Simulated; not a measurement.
Write the native input for the program that does the following.

```
Task                : relaxation of cell and atoms
Functional          : RPBE
Potentials or basis : built-in PAW
Cutoff              : 420 eV (not typed: the program's choice for these potentials)
k mesh              : 8 × 8 × 8
Occupations         : fermi-dirac, width 0.05 eV
Spin                : collinear spin, ferromagnetic start
Starting moments    : [0.0, 4.0] μB
```

Crystal: MnAu.

```xyz
2
Lattice="3.2078 0.0000 0.0000 0.0000 3.2078 0.0000 0.0000 0.0000 3.2078" Properties=species:S:1:pos:R:3 pbc="T T T"
Au    0.0000    0.0000    0.0000
Mn    1.6039    1.6039    1.6039
```

The cell comes from a database or a generator and needn't be the stable form of this composition.

These files were run (other wordings do the same):

input.yaml

```yaml
crystal:
  lattice:
    - [3.20775807, 0.0, 0.0]
    - [0.0, 3.20775807, 0.0]
    - [0.0, 0.0, 3.20775807]
  atoms:
    - { symbol: Au, position: [0.0, 0.0, 0.0] }
    - { symbol: Mn, position: [0.5, 0.5, 0.5], spin: 4.0 }
hamiltonian:
  xc: rpbe
  pseudopotentials: { kind: paw }
magnetization:
  spin_polarized: true
kpoints:
  mp_grid: { grid: [8, 8, 8] }
scf:
  occupations: { method: fermi_dirac, width: 0.05 }
output:
  forces: true
  stress: true
  eigenvalues: true
relax:
  f_tol: 0.01
  max_steps: 40
  cell: { stress_tol: 0.05 }
```

Potentials or basis: built-in PAW.

The run is started by

```bash
$ dft run input.yaml --threads 2 --pin off --max-ram 5632MiB --backend cpu --events-out ev --progress --plain --runs-dir out
```

Results of the run:

- Relaxed volume: 17.27 Å³/atom
- Relaxed cell: a = 3.257 Å, b = 3.257 Å, c = 3.257 Å, α = 90.00°, β = 90.00°, γ = 90.00°
- Space group after relaxing (to 0.05 Å): Pm-3m (No. 221)
- Energy gained by relaxing: 11.2 meV/atom
- Ionic steps: 5
- Pressure after relaxing: 0.0 GPa
- Band gap on the k mesh: none (metal or under the smearing width)
- Net moment: 4.21 μB per cell
- Absolute moment: 4.37 μB per cell
- Site moments: Au +0.08; Mn +4.04 μB

Caveat: the plane-wave basis is chosen anew once the cell has moved, so the energies of steps on either side of that aren't comparable; the PAW data sets come from PBE, with cores solved anew for the run's functional, which leaves a small shift of forces and pressure.

Wall time 10 s on 2 threads of Intel(R) Xeon(R) Processor @ 2.70GHz, on a shared host, peak memory 0.38 GiB.
